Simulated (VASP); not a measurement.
Set up this calculation in VASP 6.6.1, as the native input.

- Task: relaxation of cell and atoms
- Functional: PBE
- Potentials or basis: VASP PAW PBE potentials, release 64 (Hf_pv, Ge_d)
- Cutoff: 520 eV
- k mesh: 8 × 8 × 8
- Occupations: gaussian, width 0.1 eV
- Spin: no spin polarisation
- Further INCAR settings: ALGO = Normal; EDIFF = 1e-07; IBRION = 2; POTIM = 0.3; EDIFFG = -0.005; NSW = 60; ISIF = 3

The structure of HfGe2 lies in POSCAR:

```
HfGe2                                   
1.0
    1.9144763978     -7.4716906953     -0.0000000000
    1.9144763978      7.4716906953      0.0000000000
    0.0000000000     -0.0000000000      3.7985471815
  Hf              Ge            
     2     4
Direct
     0.8953281936326407    0.1046718063673592    0.7500000000000000
     0.1046718063673592    0.8953281936326407    0.2500000000000000
     0.2501256029425860    0.7498743970574139    0.7500000000000000
     0.7498743970574139    0.2501256029425860    0.2500000000000000
     0.5614225246091381    0.4385774753908619    0.7500000000000000
     0.4385774753908619    0.5614225246091381    0.2500000000000000
```

The input as run:

INCAR

```
SYSTEM = HfGe2
ALGO     = Normal         ! electronic algorithm
EDIFF    = 1E-7           ! SCF threshold, eV
EDIFFG   = -0.005         ! ionic threshold
ENCUT    = 520            ! plane-wave cutoff, eV
GGA      = PE             ! functional
IBRION   = 2              ! ionic algorithm
ISIF     = 3              ! what is computed and relaxed
ISMEAR   = 0              ! smearing method
KPAR     = 4            
LASPH    = .True.         ! aspherical terms in the spheres
LCHARG   = .False.        ! write CHGCAR
LREAL    = .False.        ! projectors in reciprocal space
LWAVE    = .False.        ! write WAVECAR
NELM     = 120            ! most SCF steps
NSW      = 60             ! ionic steps
POTIM    = 0.3            ! step
PREC     = Accurate       ! precision mode
SIGMA    = 0.1            ! smearing width, eV
```

KPOINTS

```
k-points
0
Gamma
  8 8 8
  0 0 0
```

Potentials or basis: VASP PAW PBE potentials, release 64 (Hf_pv, Ge_d).

The run is started by

```bash
$ cat potpaw_PBE.64/Hf_pv/POTCAR potpaw_PBE.64/Ge_d/POTCAR > POTCAR
$ mpirun -np 4 vasp_std > vasp.out
```

Results of the run:

The energy gained by relaxing is 0.0 meV/atom. The ionic steps are 2. The pressure after relaxing is 0.0 GPa. The largest force after relaxing is 0.004 eV/Å. The band gap on the k mesh is none (metal or under the smearing width).

Wall time 6.2 min on 4 MPI ranks on AMD EPYC 7R13 Processor (Zen 3) (shared host), peak memory 0.59 GiB a rank.
